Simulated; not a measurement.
**CSO: single point with r2SCAN0 form with a typed share of exact exchange**

Crystal: CSO.

```
S O C
1.0
     3.29399    1.90179    2.02352
    -3.29399    1.90179    2.02352
     0.00000   -3.80357    2.02352
S O C
1 1 1
Direct
  0.54100 0.54100 0.54100
  0.99149 0.99149 0.99149
  0.79770 0.79770 0.79770
```

The cell comes from a database or a generator and needn't be the stable form of this composition.

```json
{"Program": "unnamed code", "Task": "single point", "Functional": "r2SCAN0 form with a typed share of exact exchange", "Potentials or basis": "built-in PAW", "Cutoff": "500 eV (not typed: the program's choice for these potentials)", "k mesh": "4 × 4 × 4", "Occupations": "fermi-dirac, width 0.05 eV", "Spin": "no spin polarisation", "Share of exact exchange": "0.5"}
```

```
Pressure               : -4.6 GPa
Largest force          : 4.103 eV/Å
Band gap on the k mesh : 9.24 eV, indirect (least direct gap 9.40 eV)
```

Forces on the atoms (eV/Å):
```
S    0.000  0.000  0.846
O    0.000  0.000 -4.103
C    0.000  0.000  3.257
```

Stress tensor (GPa, compression positive):
```
 -0.20   0.00   0.00
  0.00  -0.20   0.00
  0.00   0.00 -13.29
```

Levels at points of the mesh, in eV from the valence-band top:
```tsv
k point	band 5	band 6	band 7	band 8	band 9	band 10	band 11	band 12
(0.00, 0.00, 0.00)	-5.33	-5.06	-0.16	-0.16	9.24	9.24	9.55	13.36
(0.00, 0.00, -0.50)	-5.35	-5.34	-0.53	0.00	9.45	9.97	12.24	13.08
(0.00, -0.50, -0.50)	-5.44	-5.15	-0.27	-0.18	9.25	9.75	11.48	13.02
(-0.50, -0.50, -0.50)	-5.70	-5.49	-0.61	-0.61	10.27	10.27	12.18	13.69
```

Wall time 20 s on 2 threads of Intel(R) Xeon(R) 6975P-C (Granite Rapids) (shared host), peak memory 1.4 GiB.

Caveat: the PAW data sets come from PBE, with cores solved anew for the run's functional, which leaves a small shift of forces and pressure; forces of over 1 eV/Å show positions far from the minimum, so gaps and moduli don't describe the material at rest; the thresholds are loose for stress. A k mesh can miss the band edges.
